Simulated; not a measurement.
## Stress against strain in Cu3Pd

```yaml
crystal:
  lattice:
    - [3.69700, 0.00000, 0.00000]
    - [0.00000, 3.69700, 0.00000]
    - [0.00000, 0.00000, 3.65900]
  atoms:
    - { symbol: Cu, position: [0.00000, 0.50000, 0.50000] }
    - { symbol: Cu, position: [0.50000, 0.00000, 0.50000] }
    - { symbol: Cu, position: [0.50000, 0.50000, 0.00000] }
    - { symbol: Pd, position: [0.00000, 0.00000, 0.00000] }
```

Atoms are numbered in the order listed.

The cell comes from COD entry 1525112, which wasn't checked; take it as a given geometry.

Spin polarisation is left out, and whether a magnetic state lies lower isn't shown here.

Computed with an electronic-structure code, DFT, PBEsol, all-electron LAPW, scalar-relativistic.

Sampling and basis: a Γ-centred 11×11×11 k mesh, Fermi–Dirac smearing of 0.05 eV, basis error target 1 meV/atom, no spin polarisation.

The strain is applied along the Cartesian axes of the cell as listed (γ is the engineering shear, twice εxy = εyz = εzx). Fractional coordinates are held (clamped ions).

σ is the change of stress from the unstrained cell, whose pressure is -4.02 GPa (positive in compression); in σ tension is positive, so slopes are stress–strain coefficients at that pressure. In a metal the k mesh adds noise.

Only quantities that a quadratic follows smoothly over the whole series are listed; rougher ones are left out.

| γ | σxy (GPa) | σyz (GPa) |
| --- | --- | --- |
| -0.0200 | -1.44 | -1.57 |
| -0.0100 | -0.72 | -0.80 |
| 0.0000 | 0.00 | 0.00 |
| 0.0200 | 1.48 | 1.61 |

Task: Fit the series and read off the stiffness at zero strain.

Result: Least-squares fits y = p0 + p1 x + p2 x² to the rows give σxy (GPa): p1 = 73, p2 = 45; σyz (GPa): p1 = 79.6, p2 = 59.

Task: One run, at γ = 0.0100, is withheld. Predict its row.

Result: The fits give 0.74, 0.80; the run gave 0.73, 0.81.

Time and hardware: 5 timed runs behind this (inputs of 4 atoms) took 2.4 to 4.1 min of wall time each (median 3.7 min), on one thread of Intel Xeon 6975P-C (Granite Rapids) or Intel Xeon Platinum 8488C (Sapphire Rapids). Launch command: `dft run input.yaml --threads 1 --pin off --max-ram 4096MiB --backend cpu --events-out ev --progress --plain --runs-dir out`. The hosts were shared with other jobs. The program was a development build.
